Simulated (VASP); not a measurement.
# ZrH (P4_2/mmc) in VASP: single point with PBE

Aim: the single point of ZrH with PBE.

All numbers are computed with VASP 6.6.1; they aren't measurements. Logs are shortened: lines on timing, memory, paths and dates and some standing lists are left out, and cuts for length are marked.

## Step 1: Starting point

It takes space group P4_2/mmc (No. 131, tetragonal). Conventional cell: a = 3.236 Å, b = 3.236 Å, c = 5.001 Å, α = 90.00°, β = 90.00°, γ = 90.00°. Zr (site symmetry mmm) has 4 H at 2.04 Å as nearest neighbours. H (site symmetry -4m2) has 4 Zr at 2.04 Å as nearest neighbours.

The cell comes from a database or a generator and needn't be the stable form of this composition.

## Step 2: Single point, PBE

INCAR reads:

```
SYSTEM = ZrH
PREC = Accurate
ENCUT = 520
EDIFF = 1E-6
ISMEAR = 0
SIGMA = 0.1
LREAL = .False.
LASPH = .True.
NELM = 100
ALGO = Normal
ISIF = 2
LWAVE = .False.
LCHARG = .False.
GGA = PE
NBANDS = 21
```

KPOINTS reads:

```
Automatic mesh
0
Gamma
  6 6 4
  0 0 0
```

POSCAR reads:

```
ZrH
1.0
    3.2355810000      0.0000000000      0.0000000000
    0.0000000000      3.2355810000      0.0000000000
    0.0000000000      0.0000000000      5.0014740000
Zr H
2 2
Direct
    0.0000000000      0.5000000000      0.5000000000
    0.5000000000      0.0000000000      0.0000000000
    0.5000000000      0.5000000000      0.2500000000
    0.5000000000      0.5000000000      0.7500000000
```

Potentials or basis: VASP PAW PBE potentials, release 64 (Zr_sv, H).

On the command line:

```sh
$ cat potpaw_PBE.64/Zr_sv/POTCAR potpaw_PBE.64/H/POTCAR > POTCAR
$ mpirun -np 1 vasp_std > vasp.out
```

OUTCAR:

```text
SYSTEM = ZrH
   PREC = Accurate
   ENCUT = 520
   EDIFF = 1E-6
   ISMEAR = 0
   LREAL = .False.
   LASPH = .True.
   NELM = 100
   ISIF = 2
   GGA = PE

 ion  position               nearest neighbor table
   1  0.000  0.500  0.500-   3 2.04   4 2.04   3 2.04   4 2.04   2 3.39   2 3.39   2 3.39   2 3.39
                             2 3.39   2 3.39   2 3.39   2 3.39
   2  0.500  0.000  0.000-   3 2.04   4 2.04   3 2.04   4 2.04   1 3.39   1 3.39   1 3.39   1 3.39
                             1 3.39   1 3.39   1 3.39   1 3.39
   3  0.500  0.500  0.250-   1 2.04   2 2.04   2 2.04   1 2.04
   4  0.500  0.500  0.750-   1 2.04   2 2.04   2 2.04   1 2.04

  LATTYP: Found a simple tetragonal cell.
 ALAT       =     3.2355810000
 C/A-ratio  =     1.5457730775

  Lattice vectors:

 A1 = (   3.2355810000,   0.0000000000,   0.0000000000)
 A2 = (   0.0000000000,   3.2355810000,   0.0000000000)
 A3 = (   0.0000000000,   0.0000000000,   5.0014740000)

Analysis of symmetry for initial positions (statically):
=====================================================================
 Subroutine PRICEL returns:
 Original cell was already a primitive cell.

 Routine SETGRP: Setting up the symmetry group for a
 simple tetragonal supercell.

 Subroutine GETGRP returns: Found 16 space group operations
 (whereof  8 operations were pure point group operations)
 out of a pool of 16 trial point group operations.

The static configuration has the point symmetry D_2h.
 The point group associated with its full space group is D_4h.

Analysis of symmetry for dynamics (positions and initial velocities):
=====================================================================
 Subroutine PRICEL returns:
 Original cell was already a primitive cell.

 Routine SETGRP: Setting up the symmetry group for a
 simple tetragonal supercell.

 Subroutine GETGRP returns: Found 16 space group operations
 (whereof  8 operations were pure point group operations)
 out of a pool of 16 trial point group operations.

The dynamic configuration has the point symmetry D_2h.
 The point group associated with its full space group is D_4h.

 Subroutine INISYM returns: Found 16 space group operations
 (whereof  8 operations are pure point group operations),
 and found     1 'primitive' translations

----------------------------------------------------------------------------------------

                                     Primitive cell

  volume of cell :      52.3604

  direct lattice vectors                    reciprocal lattice vectors
     3.235581000  0.000000000  0.000000000     0.309063504  0.000000000  0.000000000
     0.000000000  3.235581000  0.000000000     0.000000000  0.309063504  0.000000000
     0.000000000  0.000000000  5.001474000     0.000000000  0.000000000  0.199941057

  length of vectors
     3.235581000  3.235581000  5.001474000     0.309063504  0.309063504  0.199941057

  position of ions in fractional coordinates (direct lattice)
     0.000000000  0.500000000  0.500000000
     0.500000000  0.000000000  0.000000000
     0.500000000  0.500000000  0.250000000
     0.500000000  0.500000000  0.750000000

  ion indices of the primitive-cell ions
   primitive index   ion index
                 1           1
                 2           2
                 3           3
                 4           4

----------------------------------------------------------------------------------------

 KPOINTS: Automatic mesh

Automatic generation of k-mesh.
 Grid dimensions read from file:
 generate k-points for:    6    6    4

 Generating k-lattice:

  Cartesian coordinates                     Fractional coordinates (reciprocal lattice)
     0.051510584  0.000000000  0.000000000     0.166666667  0.000000000  0.000000000
     0.000000000  0.051510584  0.000000000     0.000000000  0.166666667  0.000000000
     0.000000000  0.000000000  0.049985264     0.000000000  0.000000000  0.250000000

  Length of vectors
     0.051510584  0.051510584  0.049985264

  Shift w.r.t. Gamma in fractional coordinates (k-lattice)
     0.000000000  0.000000000  0.000000000

 Subroutine IBZKPT returns following result:
 ===========================================

 Found     30 irreducible k-points:

 Following reciprocal coordinates:
            Coordinates               Weight
  0.000000  0.000000  0.000000      1.000000
  0.166667  0.000000  0.000000      4.000000
  0.333333  0.000000  0.000000      4.000000
  0.500000  0.000000  0.000000      2.000000
  0.166667  0.166667  0.000000      4.000000
  0.333333  0.166667  0.000000      8.000000
[... 16 lines left out ...]
  0.333333  0.000000  0.500000      4.000000
  0.500000  0.000000  0.500000      2.000000
 [... further k-points ...]
   k-points           NKPTS =     30   k-points in BZ     NKDIM =     30   number of bands    NBANDS=     21
   number of dos      NEDOS =    301   number of ions     NIONS =      4
   total plane-waves  NPLWV =  23040
   dimension x,y,z NGX =    24 NGY =   24 NGZ =   40
   dimension x,y,z NGXF=    48 NGYF=   48 NGZF=   80
   ions per type =               2   2
   NGX,Y,Z   is equivalent  to a cutoff of  12.33, 12.33, 13.30 a.u.
   NGXF,Y,Z  is equivalent  to a cutoff of  24.66, 24.66, 26.59 a.u.
 SYSTEM =  ZrH
   PREC   = accura    normal or accurate (medium, high low for compatibility)
   ISTART =      0    job   : 0-new  1-cont  2-samecut
   ICHARG =      2    charge: 1-file 2-atom 10-const
   ISPIN  =      1    spin polarized calculation?
   LNONCOLLINEAR =      F non collinear calculations
   LSORBIT =      F    spin-orbit coupling
   LASPH  =      T    aspherical Exc in radial PAW
   ENCUT  =  520.0 eV  38.22 Ry    6.18 a.u.   6.02  6.02  9.30*2*pi/ulx,y,z
   NELM   =    100;   NELMIN=  2; NELMDL= -5     # of ELM steps
   EDIFF  = 0.1E-05   stopping-criterion for ELM
   LREAL  =      F    real-space projection
   EDIFFG = 0.1E-04   stopping-criterion for IOM
   NSW    =      0    number of steps for IOM
   IBRION =     -1    ionic relax: 0-MD 1-quasi-New 2-CG
   NFREE  =      0    steps in history (QN), initial steepest desc. (CG)
   ISIF   =      2    stress and relaxation
   ISYM   =      2    0-nonsym 1-usesym 2-fastsym
   POTIM  = 0.5000    time-step for ionic-motion
   TEBEG  =    0.0;   TEEND  =   0.0 temperature during run
   PSTRESS=    0.0 pullay stress
   NELECT =      26.0000    total number of electrons
   NUPDOWN=      -1.0000    fix difference up-down
   EMIN   =  10.00;   EMAX   =-10.00  energy-range for DOS
   EFERMI =   0.00;   METHOD = LEGACY
   ISMEAR =     0;   SIGMA  =   0.10  broadening in eV -4-tet -1-fermi 0-gaus
   EFERMI_NEDOS =   21; number of points for ismear=-14 and -15
   IALGO  =     38    algorithm
   IMIX   =      4    mixing-type and parameters
     AMIX     =   0.40;   BMIX     =  1.00
     AMIX_MAG =   1.60;   BMIX_MAG =  1.00
  volume/ion in A,a.u.               =      13.09        88.34
  Fermi-wavevector in a.u.,A,eV,Ry     =   1.296378  2.449800 22.865907  1.680597
  Thomas-Fermi vector in A             =   2.427838
   LORBIT       =      0    0 simple, 1 ext, 2 COOP (PROOUT), +10 PAW based schemes
   GGA     = PE    functional components
   LHFCALC =     F    Hartree Fock is set to
   AEXX    =    0.0000 exact exchange contribution
   IVDW    =     0    specifies the selected vdW correction
   LEPSILON=     F    determine dielectric tensor
   LRPA    =     F    only Hartree local field effects (RPA)
 non-spin polarized calculation
 Gauss-broadening in eV      SIGMA  =   0.10
  energy-cutoff  :      520.00
  volume of cell :       52.36
 maximum number of plane-waves:      1440
   NGX = 13   NGY = 13   NGZ = 19

 number of electron      25.9999998 magnetization

 Free energy of the ion-electron system (eV)
  ---------------------------------------------------
  ext. energy  EPLUGINS =         0.00000000
  ---------------------------------------------------
  free energy    TOTEN  =       -25.53253554 eV

  energy without entropy =      -25.52154724  energy(sigma->0) =      -25.52704139

 E-fermi :   8.1095     XC(G=0): -11.0047

 val. band max:        8.0943736016   @ k =   0.1667   0.0000   0.5000
 cond. band min:       8.1339334903   @ k =   0.5000   0.1667   0.0000
 fundamental gap:      0.0395598887
 Fermi energy:         8.1095290294

 k-point     1 :       0.0000    0.0000    0.0000
  band No.  band energies     occupation
      1     -40.7801      2.00000
      2     -40.6799      2.00000
      3     -19.1369      2.00000
      4     -18.6364      2.00000
      5     -18.6364      2.00000
      6     -18.4649      2.00000
[... 13 lines left out ...]
     20      12.8413      0.00000
     21      14.2871      0.00000

 k-point     2 :       0.1667    0.0000    0.0000
  band No.  band energies     occupation
      1     -40.7627      2.00000
      2     -40.6757      2.00000
      3     -19.0775      2.00000
      4     -18.7628      2.00000
      5     -18.6159      2.00000
      6     -18.5617      2.00000
[... 13 lines left out ...]
     20      13.0650      0.00000
     21      14.9294      0.00000

 k-point     3 :       0.3333    0.0000    0.0000
  band No.  band energies     occupation
      1     -40.7227      2.00000
      2     -40.6721      2.00000
      3     -19.0119      2.00000
      4     -18.9247      2.00000
      5     -18.8183      2.00000
      6     -18.5842      2.00000
[... 13 lines left out ...]
     20      13.9898      0.00000
     21      14.5092      0.00000

 k-point     4 :       0.5000    0.0000    0.0000
  band No.  band energies     occupation
      1     -40.6893      2.00000
      2     -40.6837      2.00000
      3     -19.1346      2.00000
      4     -18.9403      2.00000
      5     -18.7578      2.00000
      6     -18.7199      2.00000
[... 13 lines left out ...]
     20      13.7333      0.00000
     21      15.5562      0.00000

 k-point     5 :       0.1667    0.1667    0.0000
  band No.  band energies     occupation
      1     -40.7462      2.00000
      2     -40.6707      2.00000
      3     -19.0232      2.00000
      4     -18.7929      2.00000
      5     -18.6948      2.00000
      6     -18.6018      2.00000
[... 13 lines left out ...]
     20      13.3614      0.00000
     21      15.7567      0.00000

 k-point     6 :       0.3333    0.1667    0.0000
  band No.  band energies     occupation
      1     -40.7087      2.00000
      2     -40.6649      2.00000
      3     -19.0206      2.00000
      4     -18.8851      2.00000
      5     -18.8235      2.00000
      6     -18.6763      2.00000
[... 13 lines left out ...]
     20      14.4132      0.00000
     21      14.8184      0.00000

 k-point     7 :       0.5000    0.1667    0.0000
  band No.  band energies     occupation
      1     -40.6780      2.00000
      2     -40.6738      2.00000
      3     -19.1431      2.00000
      4     -18.9388      2.00000
      5     -18.7355      2.00000
      6     -18.7069      2.00000
[... 13 lines left out ...]
     20      13.7262      0.00000
     21      16.0733      0.00000
[... 291 lines left out ...]
      1     -40.6438      2.00000
      2     -40.6438      2.00000
      3     -19.2192      2.00000
      4     -18.9811      2.00000
      5     -18.9247      2.00000
      6     -18.7731      2.00000
[... 13 lines left out ...]
     20      14.2010      0.00000
     21      15.1796      0.00000

 k-point    21 :       0.0000    0.0000    0.5000
  band No.  band energies     occupation
      1     -40.7302      2.00000
      2     -40.7302      2.00000
      3     -18.8138      2.00000
      4     -18.8138      2.00000
      5     -18.5826      2.00000
      6     -18.5826      2.00000
[... 13 lines left out ...]
     20      12.0910      0.00000
     21      15.7825      0.00000

 k-point    22 :       0.1667    0.0000    0.5000
  band No.  band energies     occupation
      1     -40.7200      2.00000
      2     -40.7186      2.00000
      3     -18.9105      2.00000
      4     -18.8467      2.00000
      5     -18.6120      2.00000
      6     -18.5725      2.00000
[... 13 lines left out ...]
     20      12.1088      0.00000
     21      15.3902      0.00000

 k-point    23 :       0.3333    0.0000    0.5000
  band No.  band energies     occupation
      1     -40.6995      2.00000
      2     -40.6953      2.00000
      3     -19.1527      2.00000
      4     -18.9910      2.00000
      5     -18.6117      2.00000
      6     -18.5768      2.00000
[... 13 lines left out ...]
     20      12.2987      0.00000
     21      14.2926      0.00000

 k-point    24 :       0.5000    0.0000    0.5000
  band No.  band energies     occupation
      1     -40.6892      2.00000
      2     -40.6836      2.00000
      3     -19.2777      2.00000
      4     -19.0841      2.00000
      5     -18.6030      2.00000
      6     -18.5699      2.00000
[... 13 lines left out ...]
     20      12.7462      0.00000
     21      13.5133      0.00000

 [... further k-points ...]

------------------------ aborting loop because EDIFF is reached ----------------------------------------

  FORCE on cell =-STRESS in cart. coord.  units (eV):
  Direction    XX          YY          ZZ          XY          YZ          ZX
  --------------------------------------------------------------------------------------
  -------------------------------------------------------------------------------------
  Total        0.0103366      0.0103366      0.1067693     -0.0000000      0.0000000      0.0000000
  in kB        0.3162914      0.3162914      3.2670383     -0.0000000      0.0000000      0.0000000
  external PRESSURE =       1.2998737 kB  Pullay stress =       0.0000000 kB

 VOLUME and BASIS-vectors are now :
 -----------------------------------------------------------------------------
  energy-cutoff  :      520.00
  volume of cell :       52.36
      direct lattice vectors                 reciprocal lattice vectors
     3.235581000  0.000000000  0.000000000     0.309063504  0.000000000  0.000000000
     0.000000000  3.235581000  0.000000000     0.000000000  0.309063504  0.000000000
     0.000000000  0.000000000  5.001474000     0.000000000  0.000000000  0.199941057

 POSITION                                       TOTAL-FORCE (eV/Angst)
 -----------------------------------------------------------------------------------
      0.00000      1.61779      2.50074         0.000000      0.000000      0.000000
      1.61779      0.00000      0.00000         0.000000      0.000000      0.000000
      1.61779      1.61779      1.25037        -0.000000      0.000000     -0.000000
      1.61779      1.61779      3.75111         0.000000     -0.000000     -0.000000
 -----------------------------------------------------------------------------------
    total drift:                                0.000000      0.000000     -0.000000

  FREE ENERGIE OF THE ION-ELECTRON SYSTEM (eV)
  ---------------------------------------------------
  free  energy   TOTEN  =       -25.5325355445 eV

  energy  without entropy=      -25.5215472364  energy(sigma->0) =      -25.52704139
```

Wall time 30 s (1 thread of Intel Xeon Platinum 8488C (Sapphire Rapids), shared host); peak memory 0.17 GiB.

What came out:

- Free energy: -25.5325 eV
- Pressure: 0.1 GPa
- Band gap on the k mesh: none (metal or under the smearing width)
